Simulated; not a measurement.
Crystal: LiCl.

```
Cl Li
1.0
     0.00000    2.56477    2.56477
     2.56477    0.00000    2.56477
     2.56477    2.56477    0.00000
Cl Li
1 1
Direct
  0.50000 0.50000 0.50000
  0.00000 0.00000 0.00000
```

| Item | Value |
| --- | --- |
| Program | unnamed code |
| Task | relaxation of cell and atoms |
| Functional | RPBE |
| Dispersion | D3(BJ) |
| Potentials or basis | all-electron LAPW, scalar-relativistic |
| Basis error allowed | 0.001 eV/atom |
| k mesh | 9 × 9 × 9 |
| Occupations | fermi-dirac, width 0.05 eV |
| Spin | no spin polarisation |

At the start: volume 16.87 Å³/atom.

Task: Where does the relaxation end?

Result: Over 6 steps the energy falls by 97.0 meV/atom and the volume is 13.49 Å³/atom (-20.1 %); space group Fm-3m (No. 225, to 0.05 Å).

The path:
| step | energy change (eV) | largest force (eV/Å) | volume (Å³) |
| --- | --- | --- | --- |
| 1 | 0.0000 | 0.0000 | 33.74 |
| 2 | -0.1704 | 0.0000 | 29.04 |
| 3 | -0.1886 | 0.0000 | 26.07 |
| 4 | -0.1939 | 0.0000 | 27.08 |
| 5 | -0.1940 | 0.0000 | 26.98 |
| 6 | -0.1940 | 0.0000 | 26.98 |

Final structure:
```
Cl Li
1.0
     0.00000    2.38039    2.38039
     2.38039    0.00000    2.38039
     2.38039    2.38039    0.00000
Cl Li
1 1
Direct
  0.50000 0.50000 0.50000
  0.00000 0.00000 0.00000
```

Caveat: the volume moved by over 15 %; the volume moved by -20 % from the deposited cell, more than functionals usually miss.

Cost: the RPBE+D3(BJ) cell relaxation behind this (2 atoms in its input) took 7.9 s of wall time on one thread of Arm Neoverse V2, with a peak memory of 0.22 GiB. Launch command: `dft run input.yaml --threads 1 --pin off --max-ram 3072MiB --backend cpu --events-out ev --progress --plain --runs-dir out`. The host was shared with other jobs. The program was a development build.
